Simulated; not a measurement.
Crystal: ZrTiN2.

```
CELL_PARAMETERS angstrom
3.15874 0.00000 0.00000
0.00000 3.15874 0.00000
0.00000 0.00000 4.45966
ATOMIC_POSITIONS crystal
Zr 0.00000 0.00000 0.00000
Ti 0.50000 0.50000 0.50000
N 0.50000 0.50000 0.00000
N 0.00000 0.00000 0.50000
```

The cell comes from a database or a generator and needn't be the stable form of this composition.

Base run:

| Quantity | Value |
| --- | --- |
| Program | unnamed code |
| Functional | LDA |
| Potentials or basis | built-in PAW |
| Cutoff | 420 eV (not typed: the program's choice for these potentials) |
| k mesh | 8 × 8 × 6 |
| Occupations | fermi-dirac, width 0.05 eV |
| Spin | no spin polarisation |

Its results: band gap on the k mesh none (metal or under the smearing width); pressure -15.3 GPa.

Task: The run is repeated on the same cell with these changes: functional from LDA to r2SCAN; cutoff from 420 eV (not typed: the program's choice for these potentials) to 500 eV (not typed: the program's choice for these potentials). What comes out?

Result: Band gap on the k mesh none (metal or under the smearing width); pressure -4.6 GPa.

Caveats: the PAW data sets come from PBE, with cores solved anew for the run's functional, which leaves a small shift of forces and pressure.

Wall times with 4 atoms in the input: LDA band structure, 5.3 s; r2SCAN band structure, 9.3 s. They ran on 2 threads of Arm Neoverse V1. Launch command: `dft run input.yaml --threads 2 --pin off --max-ram 5632MiB --backend cpu --events-out ev --progress --plain --runs-dir out`. Each time covers all that its run computed. The hosts were shared, so the times are rough. The program was a development build.
